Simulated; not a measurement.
**MoPt2 under strain**

All numbers below come from an electronic-structure code, DFT PBEsol, scalar-relativistic, plane waves, PAW. (420 eV cutoff, 14×10×6 k-mesh, Gaussian smearing of 0.10 eV, no spin polarisation)

Starting point, cell and atoms relaxed:

```xyz
6
Lattice="2.7448 0.0000 0.0000 0.0000 3.9329 0.0000 0.0000 0.0000 8.2630" Properties=species:S:1:pos:R:3 pbc="T T T"
Mo    0.0000    0.0000    0.0000
Mo    1.3724    1.9665    4.1315
Pt    1.3724    1.9665    6.9131
Pt    0.0000    0.0000    5.4814
Pt    0.0000    0.0000    2.7816
Pt    1.3724    1.9665    1.3499
```

Deformation: all cell vectors scaled alike, the atoms relaxed, all within the symmetry that the strain leaves. Energies are extrapolated to zero smearing. On this cell's mesh the reference holds a stress of up to 0.19 GPa.

Spin–orbit coupling is left out, which can shift energies with elements as heavy as these.

| strain (%) | ΔE (meV/atom) | a (Å) | b (Å) | c (Å) |
| --- | --- | --- | --- | --- |
| -3.0 | 129.3 | 2.662 | 3.815 | 8.015 |
| -2.0 | 55.2 | 2.690 | 3.854 | 8.098 |
| -1.0 | 13.2 | 2.717 | 3.894 | 8.180 |
| +0.0 | 0.0 | 2.745 | 3.933 | 8.263 |
| +1.0 | 12.3 | 2.772 | 3.972 | 8.346 |
| +2.0 | 47.1 | 2.800 | 4.012 | 8.428 |
| +3.0 | 101.8 | 2.827 | 4.051 | 8.511 |

Q: What stiffness (1/V) d²E/dε² at zero strain does a cubic fit over all points give?

A: A cubic fit gives (1/V) d²E/dε² = 2768 GPa at zero strain (nine times the bulk modulus at fixed shape).

Wall time of the runs with 6 atoms in the input, where recorded: PBEsol single point, 40 s; PBEsol relaxation (6 runs), 2.7 to 4 min each. They ran on one thread of Arm Neoverse V2. Launch command: `dft run input.yaml --threads 1 --pin off --max-ram 2560MiB --backend cpu --events-out ev --progress --plain --runs-dir out`. This isn't a like-for-like benchmark. The hosts were shared with other jobs. The program was a development build.
